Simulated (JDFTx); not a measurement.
## AgI under changes of volume

One of the cells (33.902 Å³/atom); the others are scaled copies at fixed shape and fractional positions:

```
I Ag
1.0
     0.00000    3.23650    3.23650
     3.23650    0.00000    3.23650
     3.23650    3.23650    0.00000
I Ag
1 1
Cartesian
  4.8548 4.8548 4.8548
  0.0000 0.0000 0.0000
```

Measurements of this composition are mostly on another form, of space group No. 229.

```yaml
Program: JDFTx 1.7.0 (patched build)
Functional: LDA
Potentials_or_basis: PseudoDojo-SR-LDA-0.4.1-standard with smoothed tails
Cutoff: 1170 eV
Density_cutoff: 9361 eV
k_mesh: 7 × 7 × 7
Occupations: fermi-dirac, width 0.05 eV
Spin: no spin polarisation
```

| volume (Å³/atom) | energy over the lowest point (meV/atom) | pressure (GPa) |
| --- | --- | --- |
| 31.868 | 0.00 | 0.3 |
| 32.546 | ? | ? |
| 33.224 | 4.36 | -1.3 |
| 33.902 | 11.18 | -1.9 |
| 34.580 | 20.60 | -2.5 |
| 35.258 | 32.27 | -3.0 |
| 35.936 | 45.91 | -3.4 |

Question: What does the run at 32.546 Å³/atom give?

Answer: Energy over the lowest point 0.49 meV/atom; pressure -0.5 GPa.

Worked out: A Birch-Murnaghan fit of order 3 (a polynomial in V^(-2/3)) to the other rows has its minimum at 32.11 Å³/atom with B0 = V·E''(V) = 41 GPa and B' = 5.3. It gives 0.49 meV/atom at 32.546 Å³/atom, against the run's 0.49, and -dE/dV = -0.5 GPa, against -0.5.

Energies are extrapolated to zero smearing.

Cost: 7 timed runs behind this (LDA equation of state; inputs of 2 atoms) took 1.8 to 2 min of wall time each (median 1.9 min), on one thread of Intel Xeon Platinum 8259CL (Skylake/Cascade Lake). Launch command: `jdftx -c 1 -i AgI.in -o AgI.out`. The hosts were shared, so the times are rough.
